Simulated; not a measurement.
**ZnAg: a sweep of the k mesh**

Aim: hold ZnAg and all else fixed and vary the k mesh, to see how far energy and properties move.

Computed with an electronic-structure code (DFT r²SCAN, with the methods named in each step, unless a step's input says otherwise).

### Step 1. The structure to begin with

It takes space group Pm-3m (No. 221, cubic). Conventional cell: a = 3.142 Å, b = 3.142 Å, c = 3.142 Å, α = 90.00°, β = 90.00°, γ = 90.00°. Zn (site symmetry m-3m) is surrounded by 8 Ag at 2.72 Å. Ag (site symmetry m-3m) has 8 Zn at 2.72 Å as nearest neighbours.

Structure file:

```cif
data_structure
_symmetry_space_group_name_H-M 'Pm-3m'
_symmetry_Int_Tables_number 221
_cell_length_a 3.1423
_cell_length_b 3.1423
_cell_length_c 3.1423
_cell_angle_alpha 90.000
_cell_angle_beta 90.000
_cell_angle_gamma 90.000
_cell_volume 31.03
loop_
_atom_site_label
_atom_site_type_symbol
_atom_site_symmetry_multiplicity
_atom_site_Wyckoff_symbol
_atom_site_fract_x
_atom_site_fract_y
_atom_site_fract_z
_atom_site_occupancy
Zn1 Zn 1 b 0.50000 0.50000 0.50000 1
Ag1 Ag 1 a 0.00000 0.00000 0.00000 1
```

The file gives the conventional cell by its symmetry; the runs use the cell typed in the input.

The cell is one relaxed in the Materials Project, used as it stands.

Atoms are numbered in the order of the input: Zn1, Ag2.

### Step 2. With k mesh [4, 4, 4]

File input.yaml:

```yaml
crystal:
  lattice:
    - [3.14233597, 0.0, 0.0]
    - [0.0, 3.14233597, 0.0]
    - [0.0, 0.0, 3.14233597]
  atoms:
    - { symbol: Zn, position: [0.5, 0.5, 0.5] }
    - { symbol: Ag, position: [0.0, 0.0, 0.0] }
kpoints:
  mp_grid: { grid: [4, 4, 4] }
scf:
  occupations: { method: fermi_dirac, width: 0.05 }
hamiltonian:
  xc: r2scan
  pseudopotentials: { kind: all_electron, lapw: { basis_error: 0.00025 } }
output:
  forces: true
  stress: true
  eigenvalues: true
```

### Step 3. With k mesh [4, 4, 4], PAW files

input.yaml, as its differences from that of step 2:

```diff
@@ -14,3 +14,3 @@
   xc: r2scan
-  pseudopotentials: { kind: all_electron, lapw: { basis_error: 0.00025 } }
+  pseudopotentials: { kind: paw }
 output:
@@ -19 +19,2 @@
   eigenvalues: true
+  efg: { contact_densities: true }
```

### Step 4. With k mesh [6, 6, 6]

input.yaml, as its differences from that of step 3:

```diff
@@ -9,3 +9,3 @@
 kpoints:
-  mp_grid: { grid: [4, 4, 4] }
+  mp_grid: { grid: [6, 6, 6] }
 scf:
@@ -14,3 +14,3 @@
   xc: r2scan
-  pseudopotentials: { kind: paw }
+  pseudopotentials: { kind: all_electron, lapw: { basis_error: 0.00025 } }
 output:
@@ -19,2 +19 @@
   eigenvalues: true
-  efg: { contact_densities: true }
```

### Step 5. With k mesh [6, 6, 6], PAW files

input.yaml, as its differences from that of step 4:

```diff
@@ -14,3 +14,3 @@
   xc: r2scan
-  pseudopotentials: { kind: all_electron, lapw: { basis_error: 0.00025 } }
+  pseudopotentials: { kind: paw }
 output:
@@ -19 +19,2 @@
   eigenvalues: true
+  efg: { contact_densities: true }
```

### Step 6. With k mesh [9, 9, 9]

input.yaml, as its differences from that of step 5:

```diff
@@ -9,3 +9,3 @@
 kpoints:
-  mp_grid: { grid: [6, 6, 6] }
+  mp_grid: { grid: [9, 9, 9] }
 scf:
@@ -14,3 +14,3 @@
   xc: r2scan
-  pseudopotentials: { kind: paw }
+  pseudopotentials: { kind: all_electron, lapw: { basis_error: 0.00025 } }
 output:
@@ -19,2 +19 @@
   eigenvalues: true
-  efg: { contact_densities: true }
```

### Step 7. With k mesh [9, 9, 9], PAW files

input.yaml, as its differences from that of step 6:

```diff
@@ -14,3 +14,3 @@
   xc: r2scan
-  pseudopotentials: { kind: all_electron, lapw: { basis_error: 0.00025 } }
+  pseudopotentials: { kind: paw }
 output:
@@ -19 +19,2 @@
   eigenvalues: true
+  efg: { contact_densities: true }
```

### Step 8. With k mesh [17, 17, 17]

input.yaml, as its differences from that of step 7:

```diff
@@ -9,3 +9,3 @@
 kpoints:
-  mp_grid: { grid: [9, 9, 9] }
+  mp_grid: { grid: [17, 17, 17] }
 scf:
@@ -14,3 +14,3 @@
   xc: r2scan
-  pseudopotentials: { kind: paw }
+  pseudopotentials: { kind: all_electron, lapw: { basis_error: 0.00025 } }
 output:
@@ -19,2 +19 @@
   eigenvalues: true
-  efg: { contact_densities: true }
```

### Step 9. With k mesh [17, 17, 17], PAW files

input.yaml, as its differences from that of step 8:

```diff
@@ -14,3 +14,3 @@
   xc: r2scan
-  pseudopotentials: { kind: all_electron, lapw: { basis_error: 0.00025 } }
+  pseudopotentials: { kind: paw }
 output:
@@ -19 +19,2 @@
   eigenvalues: true
+  efg: { contact_densities: true }
```

(Steps that only read results are left out.)

Q: Predict the outcome of this session. Wanted: energy error of the loosest run; pressure, lowest to highest.

As calculated:

```
                              quantity                       value
energy error of the loosest run (LAPW)              -23.5 meV/atom
                within 1 meV/atom from  no run before the tightest
    pressure, lowest to highest (LAPW)           -1.09 to 0.42 GPa
```

What this shows: The loosest usable run is off by 23.5 meV/atom from the tightest; even the run before the tightest is more than 1 meV/atom away, so the sweep hasn't shown convergence. Without a gap the Fermi surface must be resolved, so the energy converges slowly and unevenly with the mesh. The pressure spans 1.50 GPa (LAPW). The tightest run took 39 s against 7.1 s for the loosest.
